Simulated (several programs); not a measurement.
# Many methods on one cell: Ca3BiN (Pm-3m)

Ca3BiN (Pm-3m) from a database of computed structures, relaxed with r2SCAN in the unnamed code, was computed with several methods. The symmetry is Pm-3m (No. 221, cubic); a = 4.886 Å in the conventional setting, 23.33 Å³ an atom. Around Ca lie 2 N at 2.44 Å and 4 Bi at 3.45 Å; around Bi lie 12 Ca at 3.45 Å; around N lie 6 Ca at 2.44 Å. The values are computed, spin-unpolarised, and not measurements.

```
Ca Bi N
1.0
     4.88588    0.00000    0.00000
     0.00000    4.88588    0.00000
     0.00000    0.00000    4.88588
Ca Bi N
3 1 1
Direct
  0.50000 0.00000 0.50000
  0.00000 0.50000 0.50000
  0.50000 0.50000 0.00000
  0.00000 0.00000 0.00000
  0.50000 0.50000 0.50000
```

Gaps and times are for a single point on this cell; volume and bulk modulus come from each method's own relaxation or energy curve at fixed shape. Times are rough, from shared hosts (Arm Neoverse V1; Arm Neoverse V2), and each method has its own mesh and cell size. A dagger marks a closed or tiny gap in a crystal that DFT finds insulating: a failure of the method or a wrong SCF state. A star marks a curve whose lowest point is an end point. PM6 (MOPAC), PM7 (MOPAC), GFN1-xTB (tblite), GFN2-xTB (tblite) treat a cluster of cells at its zone centre, which samples few k points: where these miss a band edge, the gap comes out too large for that reason alone. Gaps from k meshes are read at a limited set of points (mesh, symmetry points, PBE's band edges), so each method's own least gap may be somewhat smaller. xTB and the PM methods were fitted mostly to molecules, and can miss a solid's gap by electronvolts. Minimal bases can be far off for gaps. Times of the plane-wave rungs are withheld (a dash), since they come from other jobs, hosts and meshes; the meshes of hybrids and Hartree-Fock don't converge their gaps to the digits shown. GLLB-SC's gap includes the derivative discontinuity. d marks a direct gap, i an indirect one (no mark: not told apart), a dash a value that wasn't computed or didn't pass its checks.

```json
{"method": "PBEsol", "kind": "semilocal", "gap (eV)": "–", "own volume (Å³/atom)": "22.75", "bulk modulus (GPa)": "–", "atoms computed": "5", "processor time": "–"}
{"method": "light PBE (260 eV, its own mesh)", "kind": "light plane-wave", "gap (eV)": "0.29 d", "own volume (Å³/atom)": "–", "bulk modulus (GPa)": "–", "atoms computed": "5", "processor time": "1.3 s"}
{"method": "PM6 (MOPAC)", "kind": "semi-empirical", "gap (eV)": "0.00†", "own volume (Å³/atom)": "–", "bulk modulus (GPa)": "–", "atoms computed": "cluster", "processor time": "–"}
{"method": "GFN1-xTB (tblite)", "kind": "tight binding", "gap (eV)": "0.01†", "own volume (Å³/atom)": "–", "bulk modulus (GPa)": "–", "atoms computed": "cluster", "processor time": "–"}
{"method": "GFN2-xTB (tblite)", "kind": "tight binding", "gap (eV)": "0.00†", "own volume (Å³/atom)": "20.64*", "bulk modulus (GPa)": "–", "atoms computed": "cluster", "processor time": "–"}
{"method": "LDA", "kind": "semilocal", "gap (eV)": "0.34 d", "own volume (Å³/atom)": "21.84", "bulk modulus (GPa)": "–", "atoms computed": "5", "processor time": "–"}
{"method": "PBE", "kind": "semilocal", "gap (eV)": "0.37 d", "own volume (Å³/atom)": "23.70", "bulk modulus (GPa)": "54", "atoms computed": "5", "processor time": "–"}
{"method": "PBE/SZV (CP2K)", "kind": "small basis", "gap (eV)": "overlap 0.07†", "own volume (Å³/atom)": "–", "bulk modulus (GPa)": "–", "atoms computed": "5", "processor time": "–"}
{"method": "r2SCAN", "kind": "semilocal", "gap (eV)": "0.73 d", "own volume (Å³/atom)": "23.33", "bulk modulus (GPa)": "59", "atoms computed": "5", "processor time": "–"}
{"method": "PM7 (MOPAC)", "kind": "semi-empirical", "gap (eV)": "3.39", "own volume (Å³/atom)": "–", "bulk modulus (GPa)": "–", "atoms computed": "cluster", "processor time": "–"}
{"method": "PBE/DZVP (CP2K)", "kind": "small basis", "gap (eV)": "0.31 d", "own volume (Å³/atom)": "24.09", "bulk modulus (GPa)": "50", "atoms computed": "5", "processor time": "–"}
{"method": "GLLB-SC (GPAW)", "kind": "model potential", "gap (eV)": "1.59", "own volume (Å³/atom)": "–", "bulk modulus (GPa)": "–", "atoms computed": "5", "processor time": "–"}
{"method": "PBE+SOC", "kind": "semilocal", "gap (eV)": "0.02 d", "own volume (Å³/atom)": "–", "bulk modulus (GPa)": "–", "atoms computed": "5", "processor time": "–"}
{"method": "HSE06", "kind": "hybrid", "gap (eV)": "1.06 d", "own volume (Å³/atom)": "–", "bulk modulus (GPa)": "–", "atoms computed": "5", "processor time": "–"}
{"method": "PBE0", "kind": "hybrid", "gap (eV)": "1.67 d", "own volume (Å³/atom)": "–", "bulk modulus (GPa)": "–", "atoms computed": "5", "processor time": "–"}
{"method": "r2SCANh", "kind": "hybrid", "gap (eV)": "1.21 d", "own volume (Å³/atom)": "–", "bulk modulus (GPa)": "–", "atoms computed": "5", "processor time": "–"}
{"method": "DDH-PBE0", "kind": "hybrid", "gap (eV)": "0.77 d", "own volume (Å³/atom)": "–", "bulk modulus (GPa)": "–", "atoms computed": "5", "processor time": "–"}
```

Against HSE06 (1.06 eV) and with closed or daggered gaps left aside, the nearest gap at the points sampled is that of r2SCANh (+0.15 eV) and the farthest that of PM7 (MOPAC) (+2.33 eV). HSE06 is only a yardstick of convenience, and nearness to it can be luck.

Volumes against r2SCAN's: PBEsol -2.5 %, LDA -6.4 %, PBE +1.6 %, PBE/DZVP (CP2K) +3.3 %.

Only the rows marked +SOC include spin-orbit coupling.
